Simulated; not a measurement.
Input of a run:

The input input.yaml:

```yaml
crystal:
  lattice:
    - [3.3992882054, 0.0, 0.0]
    - [-1.6996441027, 2.9438699407, 0.0]
    - [0.0, 0.0, 5.551613]
  atoms:
    - { symbol: In, position: [-0.008405, -0.003009, 0.995534] }
    - { symbol: Ga, position: [0.666117, 0.315753, 0.491208] }
    - { symbol: "N", position: [0.01377, 0.011188, 0.599576] }
    - { symbol: "N", position: [0.670983, 0.339961, 0.14601] }
hamiltonian:
  xc: pbesol
  pseudopotentials: { kind: paw }
kpoints:
  mp_grid: { grid: [9, 9, 5] }
scf:
  occupations: { method: fermi_dirac, width: 0.05 }
output:
  forces: true
  stress: true
  eigenvalues: true
```

Potentials or basis: built-in PAW.

Launch:

```sh
$ dft run input.yaml --threads 2 --pin off --max-ram 5632MiB --backend cpu --events-out ev --progress --plain --runs-dir out
```

Question: What does it give for the band gap on the k mesh?

Answer: 0.18 eV, direct.

Question: Estimate the pressure.

Answer: -4.9 GPa.

Question: Estimate the largest force.

Answer: 0.591 eV/Å.

Stress tensor (GPa, compression positive):
```
-5.88 -0.63 -0.59
-0.63 -4.87 -0.93
-0.59 -0.93 -3.96
```

Caveat: odd divisions of the mesh miss points on the zone boundary, where band edges often lie, so the gap on the mesh can be too wide; the pressure holds a Pulay correction of +0.4 GPa for the finite cutoff; spin-orbit coupling is left out, which moves the levels of the heavy elements; the PAW data sets come from PBE, with cores solved anew for the run's functional, which leaves a small shift of forces and pressure.
